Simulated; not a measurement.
## How much do the gradients of K2BaCuN6O12 depend on the method?

Cell: an entry of the Crystallography Open Database (COD), ions relaxed with PBE at fixed cell.

Space group Fmmm (No. 69); a = 10.6850, b = 10.7280, c = 11.2190 Å.

```csv
site,Wyckoff,site symmetry,x,y,z
K,8f,222,0.7500,0.7500,0.7500
Ba,4b,mmm,0.5000,0.5000,0.5000
Cu,4a,mmm,0.0000,0.0000,0.0000
N5,8g,2mm,0.8085,0.5000,0.5000
N7,8i,mm2,0.5000,0.5000,0.2071
N9,8h,m2m,0.5000,0.1912,0.5000
O11,16n,.m.,0.7486,0.5000,0.5959
O15,16m,m..,0.5000,0.6002,0.2663
O19,16o,..m,0.3993,0.2510,0.5000
```

One atom of each set is listed; the run and its k-mesh use a cell of 22 atoms with edges of 7.76, 7.75, 7.57 Å.

First run. All values are calculated (DFT, PBE, plane waves and PAW, scalar-relativistic, collinear spin, 420 eV cutoff, Γ-centred 4×4×4 k-points, Fermi–Dirac smearing 0.02 eV), not measured. Start moments as typed (μB): 1 on each Cu, none on the rest.

```csv
site,V_zz (10²¹ V/m²),η,m (μB)
K,-0.47,0.56,0.00
Ba,-4.96,0.18,0.01
Cu,-13.32,0.02,0.49
N5,-8.85,0.21,0.04
N7,-10.62,0.26,0.00
N9,-8.59,0.19,0.04
O11,-19.25,0.62,0.02
O15,-19.16,0.56,0.00
O19,-19.42,0.61,0.01
```

Second run. The same atoms and settings, except that the functional is r2SCAN and the cutoff is 500 eV.

**Question.** Given the first result, estimate the second.

**Answer.** 

```
site    V_zz     η  change of V_zz  m (μB)
   K   -0.49  0.59           -0.02    0.00
  Ba   -4.69  0.18           +0.27    0.00
  Cu  -15.13  0.10           -1.81    0.55
  N5   -9.49  0.30           -0.64    0.04
  N7  -11.26  0.33           -0.64    0.00
  N9   -9.27  0.29           -0.68    0.04
 O11   -20.2  0.61           -0.93    0.02
 O15  -19.99  0.56           -0.83    0.00
 O19   -20.3  0.60           -0.93    0.01
```

The largest change of V_zz is on Cu, from -13.32 to -15.13. In per cent, |V_zz| changes by -5 on Ba, +14 on Cu, +6 to +8 on N, +4 to +5 on O (all sites that start above 0.5).

Without spin–orbit coupling (the program notes it for Ba) the gradients can shift by some per cent, and by up to a factor of two, as the program warns. All moments are parallel here, as the start or the cell imposes; many such compounds order antiparallel, where fields and spin densities carried over to other atoms largely cancel. The magnetic order is the one that the run reached from its start moments, not necessarily the measured one.
For the first run: With a gap of 0.2 eV on this mesh, small gradients can still move by 0.1 × 10²¹ V/m² or more as the k-mesh gets denser.
For the second run: The largest force is 0.6 eV/Å, so the atoms aren't at the calculated equilibrium and relaxing them would move these values. The program didn't check the stability of this electronic state in full, so a lower one may lie near. With a gap of 0.6 eV on this mesh, small gradients can still move by 0.1 × 10²¹ V/m² or more as the k-mesh gets denser.

Run times: of two timed runs behind this (inputs of 22 atoms), the shorter needed 88 s of wall time and the longer 90 s, on 4 threads of Arm Neoverse V1. Launch command: `dft run input.yaml --threads 4 --pin off --max-ram 8192MiB --backend cpu --events-out ev --progress --plain --runs-dir out`. The hosts were shared with other jobs. The program was a development build.
